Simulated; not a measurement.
Computed with DFT PBE, scalar-relativistic, plane waves, PAW.

Structure of Ti₆Ge₅:

```xyz
22
Lattice="9.3746 -2.6191 0.0053 9.3746 2.6191 0.0053 -3.3898 0.0000 7.2106" Properties=species:S:1:pos:R:3 pbc="T T T"
Ti   12.8014    0.0000    7.0098
Ti    2.5581    0.0000    0.2114
Ti   11.1684    0.0000    1.8399
Ti    4.1911    0.0000    5.3813
Ti    7.8278    0.0000    5.8116
Ti    7.5317    0.0000    1.4096
Ti   15.2648    0.0000    4.9058
Ti    0.0946    0.0000    2.3154
Ti   10.6199    1.3095    4.9931
Ti    4.7396    1.3095    2.2281
Ti    4.7396   -1.3095    2.2281
Ti   10.6199   -1.3095    4.9931
Ge   13.2964    0.0000    0.0820
Ge    2.0631    0.0000    7.1391
Ge   12.7982    0.0000    4.2496
Ge    2.5612    0.0000    2.9716
Ge   16.3428    0.0000    2.4198
Ge   -0.9833    0.0000    4.8014
Ge    9.0548    0.0000    3.3959
Ge    6.3046    0.0000    3.8253
Ge    9.3746   -1.3098    0.0053
Ge    9.3746    1.3098    0.0053
```

Settings: cutoff 420 eV, Γ-centred mesh 8×8×6 on the computed 22-atom cell, Gaussian smearing of 0.10 eV; no spin polarisation.

Levels along Γ–C | C2–Y2–Γ–M2–D | D2–A–Γ | L2–Γ–V2, in eV from the Fermi level, sorted by energy at each point. Points in fractions of the primitive reciprocal vectors: Γ (0.000 0.000 0.000), C (-0.274 0.274 0.000), C2 (-0.726 -0.274 0.000), Y2 (-0.500 -0.500 0.000), M2 (-0.500 -0.500 0.500), D (-0.750 -0.250 0.500), D2 (-0.250 0.250 0.500), A (0.000 0.000 0.500), L2 (-0.500 0.000 0.500), V2 (-0.500 0.000 0.000).
```tsv
point	k (1/Å, with 2π)	band 139	band 140	band 141	band 142	band 143	band 144	band 145
Γ	0.000	-0.69	-0.45	-0.44	-0.24	-0.09	0.09	0.24
-	0.131	-0.59	-0.49	-0.31	-0.31	-0.07	0.16	0.26
-	0.263	-0.45	-0.31	-0.22	-0.13	-0.13	-0.04	0.30
-	0.394	-0.58	-0.19	-0.18	0.03	0.04	0.19	0.24
-	0.525	-0.56	-0.18	-0.11	0.12	0.15	0.31	0.42
C	0.657	-0.62	-0.13	-0.02	-0.02	0.20	0.25	0.44
C2	0.657	-0.62	-0.13	-0.02	-0.02	0.20	0.25	0.44
-	0.765	-0.57	-0.32	-0.12	-0.01	0.04	0.37	0.37
-	0.874	-0.58	-0.40	-0.18	-0.14	-0.06	0.11	0.39
-	0.982	-0.58	-0.45	-0.23	-0.15	-0.11	-0.02	0.41
-	1.091	-0.57	-0.55	-0.32	-0.11	-0.09	-0.02	0.25
Y2	1.200	-0.57	-0.54	-0.35	-0.10	-0.04	-0.01	0.15
-	1.274	-0.55	-0.54	-0.36	-0.15	-0.08	0.07	0.13
-	1.348	-0.57	-0.45	-0.37	-0.28	-0.04	0.06	0.15
-	1.422	-0.64	-0.39	-0.39	-0.35	-0.02	0.01	0.20
-	1.496	-0.68	-0.43	-0.43	-0.27	-0.07	0.07	0.23
Γ	1.570	-0.69	-0.45	-0.44	-0.24	-0.09	0.09	0.24
-	1.657	-0.68	-0.48	-0.44	-0.25	-0.07	0.09	0.27
-	1.744	-0.62	-0.57	-0.39	-0.26	-0.03	0.10	0.27
-	1.831	-0.67	-0.48	-0.31	-0.23	0.02	0.12	0.21
-	1.918	-0.66	-0.42	-0.21	-0.14	0.01	0.13	0.17
M2	2.005	-0.65	-0.41	-0.14	-0.08	0.00	0.08	0.15
-	2.125	-0.60	-0.39	-0.16	-0.09	0.06	0.11	0.13
-	2.245	-0.46	-0.35	-0.19	0.01	0.06	0.07	0.27
-	2.365	-0.30	-0.23	-0.14	0.02	0.17	0.21	0.32
-	2.485	-0.33	-0.01	0.01	0.08	0.16	0.32	0.33
D	2.605	-0.09	-0.09	0.08	0.08	0.25	0.25	0.38
D2	2.605	-0.09	-0.09	0.08	0.08	0.25	0.25	0.38
-	2.725	-0.33	-0.01	0.01	0.08	0.16	0.32	0.33
-	2.845	-0.30	-0.23	-0.14	0.02	0.17	0.21	0.32
-	2.965	-0.46	-0.35	-0.19	0.01	0.06	0.07	0.27
-	3.085	-0.60	-0.39	-0.16	-0.09	0.06	0.11	0.13
A	3.205	-0.65	-0.41	-0.14	-0.08	0.00	0.08	0.15
-	3.292	-0.66	-0.42	-0.21	-0.14	0.01	0.13	0.17
-	3.379	-0.67	-0.48	-0.31	-0.23	0.02	0.12	0.21
-	3.466	-0.62	-0.57	-0.39	-0.26	-0.03	0.10	0.27
-	3.553	-0.68	-0.48	-0.44	-0.25	-0.07	0.09	0.27
Γ	3.640	-0.69	-0.45	-0.44	-0.24	-0.09	0.09	0.24
L2	3.640	-0.09	-0.09	0.06	0.06	0.21	0.21	0.48
-	3.784	-0.38	-0.03	0.01	0.08	0.08	0.33	0.34
-	3.927	-0.45	-0.12	-0.11	-0.06	0.03	0.12	0.26
-	4.071	-0.43	-0.37	-0.24	-0.18	-0.05	0.16	0.26
-	4.215	-0.60	-0.51	-0.34	-0.30	-0.07	0.16	0.28
Γ	4.358	-0.69	-0.45	-0.44	-0.24	-0.09	0.09	0.24
-	4.484	-0.59	-0.52	-0.32	-0.30	-0.07	0.13	0.25
-	4.609	-0.47	-0.36	-0.23	-0.19	-0.08	-0.04	0.33
-	4.735	-0.52	-0.27	-0.19	-0.07	0.01	0.13	0.29
-	4.860	-0.66	-0.19	-0.13	0.09	0.14	0.30	0.40
V2	4.986	-0.32	-0.32	-0.03	-0.03	0.29	0.29	0.53
```

Cost: 1 run of about 97 core-minutes, on Arm Neoverse N1 (shared hosts).